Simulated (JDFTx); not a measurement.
# In2Au under changes of volume

One of the cells (22.907 Å³/atom); the others are scaled copies at fixed shape and fractional positions:

```xyz
3
Lattice="0.0000 3.2510 3.2510 3.2510 0.0000 3.2510 3.2510 3.2510 0.0000" Properties=species:S:1:pos:R:3 pbc="T T T"
Au    0.0000    0.0000    0.0000
In    4.8765    4.8765    4.8765
In    1.6255    1.6255    1.6255
```

```yaml
Program: JDFTx 1.7.0 (patched build)
Functional: PBEsol
Potentials_or_basis: PseudoDojo-SR-PBEsol-0.4.1-standard with smoothed tails
Cutoff: 1034 eV
Density_cutoff: 8272 eV
k_mesh: 7 × 7 × 7
Occupations: fermi-dirac, width 0.05 eV
Spin: no spin polarisation
```

```tsv
volume (Å³/atom)	energy over the lowest point (meV/atom)	pressure (GPa)
21.532	37.90	7.1
21.990	20.91	5.0
22.448	9.49	3.2
22.907	2.88	1.6
23.365	0.00	0.4
23.823	?	?
24.281	3.95	-1.9
```

Problem. What does the run at 23.823 Å³/atom give?

Solution. Energy over the lowest point 0.38 meV/atom; pressure -0.8 GPa.

Worked out: A Birch-Murnaghan fit of order 3 (a polynomial in V^(-2/3)) to the other rows has its minimum at 23.51 Å³/atom with B0 = V·E''(V) = 56 GPa (rough, since the energies scatter). It gives 0.62 meV/atom at 23.823 Å³/atom, against the run's 0.38, and -dE/dV = -0.7 GPa, against -0.8.

Energies are extrapolated to zero smearing.

Run times: 7 timed runs behind this (PBEsol equation of state; inputs of 3 atoms) took 87 s to 2.1 min of wall time each (median 2 min), on one thread of Intel Xeon 6975P-C (Granite Rapids). Launch command: `jdftx -c 1 -i In2Au.in -o In2Au.out`. The hosts were shared with other jobs.
